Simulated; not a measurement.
The system is LaNiC2.

```xyz
4
Lattice="3.9968 0.0000 0.0000 0.0000 2.2694 3.0597 0.0000 -2.2694 3.0597" Properties=species:S:1:pos:R:3 pbc="T T T"
La    0.0000    0.0000    0.0033
Ni    1.9984    0.0000    3.7425
C     1.9984   -0.6792    1.8447
C     1.9984    0.6792    1.8447
```

The cell is a database's computed one.

* Program: an electronic-structure code
* Task: relaxation of cell and atoms
* Functional: RPBE
* Dispersion: D3(BJ)
* Potentials or basis: built-in PAW
* Cutoff: 420 eV (not typed: the program's choice for these potentials)
* k mesh: 7 × 7 × 7
* Occupations: fermi-dirac, width 0.05 eV
* Spin: collinear spin, ferromagnetic start
* Starting moments: [0.0, 1.0, 0.0, 0.0] μB

At the start: volume 13.88 Å³/atom.

Problem. How do energy, volume and symmetry change on relaxing?

Solution. It ends after 9 steps and the volume is 11.92 Å³/atom (-14.1 %); space group Amm2 (No. 38, to 0.05 Å); moment 0.00 μB per cell.

The path:
```
step  energy change (eV)  largest force (eV/Å)  volume (Å³)
   1              0.0000                0.2570        55.51
   2             -0.5141                0.3574        50.80
   3             -0.6238                0.4319        46.79
   4             -0.6279                0.5674        47.80
   5             -0.6398                0.0174        47.71
   6             -0.6399                0.0047        47.70
   7             -0.6345                0.0045        47.70
   8             -0.6345                0.0009        47.67
   9             -0.6345                0.0009        47.67
```

Final structure:
```cif
data_structure
_symmetry_space_group_name_H-M 'P 1'
_symmetry_Int_Tables_number 1
_cell_length_a 3.6569
_cell_length_b 3.6856
_cell_length_c 3.6856
_cell_angle_alpha 73.656
_cell_angle_beta 90.000
_cell_angle_gamma 90.000
_cell_volume 47.67
loop_
_atom_site_label
_atom_site_type_symbol
_atom_site_fract_x
_atom_site_fract_y
_atom_site_fract_z
_atom_site_occupancy
La1 La 0.00000 0.00008 0.00008 1
Ni1 Ni 0.50000 0.60915 0.60915 1
C1 C 0.50000 0.14909 0.45668 1
C2 C 0.50000 0.45668 0.14909 1
```

Caveat: the plane-wave basis is chosen anew once the cell has moved, so the energies of steps on either side of that aren't comparable; the PAW data sets come from PBE, with cores solved anew for the run's functional, which leaves a small shift of forces and pressure; the starting moments weren't kept.

The RPBE+D3(BJ) cell relaxation behind this (4 atoms in its input) took 53 s (wall time) on 2 threads of Intel Xeon 6975P-C (Granite Rapids), with a peak memory of 0.54 GiB. Command: `dft run input.yaml --threads 2 --pin off --max-ram 5632MiB --backend cpu --events-out ev --progress --plain --runs-dir out`. The host was shared with other jobs. The program was a development build.
